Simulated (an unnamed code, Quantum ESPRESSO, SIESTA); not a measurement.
## Na2Te: programs and potentials compared

```
Te Na
1.0
     0.00000    3.65700    3.65700
     3.65700    0.00000    3.65700
     3.65700    3.65700    0.00000
Te Na
1 2
Direct
  0.00000 0.00000 0.00000
  0.75000 0.75000 0.75000
  0.25000 0.25000 0.25000
```

Alike in all runs: task band structure; functional PBEsol; k mesh 6 × 6 × 6; occupations fermi-dirac, width 0.05 eV; no spin polarisation; no spin-orbit coupling. Pressure is positive in compression and, in plane waves, holds the error of the finite cutoff. Gaps are the smaller of the mesh's and the band path's.

```tsv
program and potentials	plane-wave cutoff (eV)	notes	band gap (eV)	pressure (GPa)
SIESTA, files PseudoDojo sr-pbesol-0.4.1-standard, DZP (energy shift 0.003 Ry; two zetas on semicore shells)	-	atomic basis; 11.33 valence electrons an atom on average	2.01	-0.23
unnamed code, all-electron LAPW, scalar-relativistic	-	-	?	?
Quantum ESPRESSO, GBRV 1.5 PBEsol	612	8 valence electrons an atom on average	1.94	-0.50
```

Estimate from the other rows what the run with the unnamed code, all-electron LAPW, scalar-relativistic gave.

Band gap 1.95 eV; pressure -0.52 GPa. The other rows, which needn't bracket it: band gap 1.94 to 2.01; pressure -0.50 to -0.23.

Wall times with 3 atoms in the input: PBEsol band structure in the unnamed code, 4.3 s on 2 threads of Arm Neoverse V1. Each time covers all that its run computed. The hosts were shared with other jobs. The unnamed code was a development build. Quantum ESPRESSO was version 7.5.
